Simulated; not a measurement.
LaZn₂

```xyz
6
Lattice="-2.3385 3.8075 3.8745 2.3385 -3.8075 3.8745 2.3385 3.8075 -3.8745" Properties=species:S:1:pos:R:3 pbc="T T T"
La    0.0000    1.9037    4.2155
La    2.3385    1.9038   -0.3410
Zn    0.0000    0.4341    1.2708
Zn    0.0000    3.3734    1.2708
Zn    2.3385    3.3734    2.6037
Zn    2.3385    0.4341    2.6037
```

Atoms are numbered in the order listed.

The cell is COD entry 1537766, as deposited and not checked against the literature; nothing was relaxed.

Spin–orbit coupling is left out, though it moves levels of the heavy atoms by tenths of an eV or more.

All numbers are computed: DFT, PBE, all-electron LAPW, scalar-relativistic; DFT, PBE, PAW with the program's default frozen-core files, scalar-relativistic.

For LAPW: a Γ-centred 7×9×9 k mesh, Fermi–Dirac smearing of 0.05 eV, basis error target 0.5 meV/atom, no spin polarisation; this mesh doesn't keep the crystal's whole symmetry, which leaves small spurious terms. PAW takes a cutoff of 420 eV at this cell. The runs share mesh, smearing and spin set-up. Values come from LAPW unless marked.

| Property | Result |
| --- | --- |
| Pressure at this cell | -1.09 GPa |
| Band gap | none: bands cross the Fermi level, a metal |
| Stress xx, yy, zz (compression positive) | -0.84, -0.85, -1.58 GPa |
| Largest force | 0.0100 Ry/bohr on La1 |
| Density of states at the Fermi level (0.2 eV bin) | 5.56 states/eV per cell |
| Löwdin charges (with 1.57 e of the cell spilling out of the atomic basis, so their sizes and signs hang on that basis) | La1 -0.94, Zn3 0.86 e |
| Bader charges (from the PAW run) | La1 +1.19, Zn3 -0.59 e |
| Volume per atom | 23.00 Å³ |

Of two timed runs behind this (inputs of 6 atoms), the shorter needed 81 s of wall time and the longer 8.5 min, on 2 threads (processor not recorded). The program was a development build.
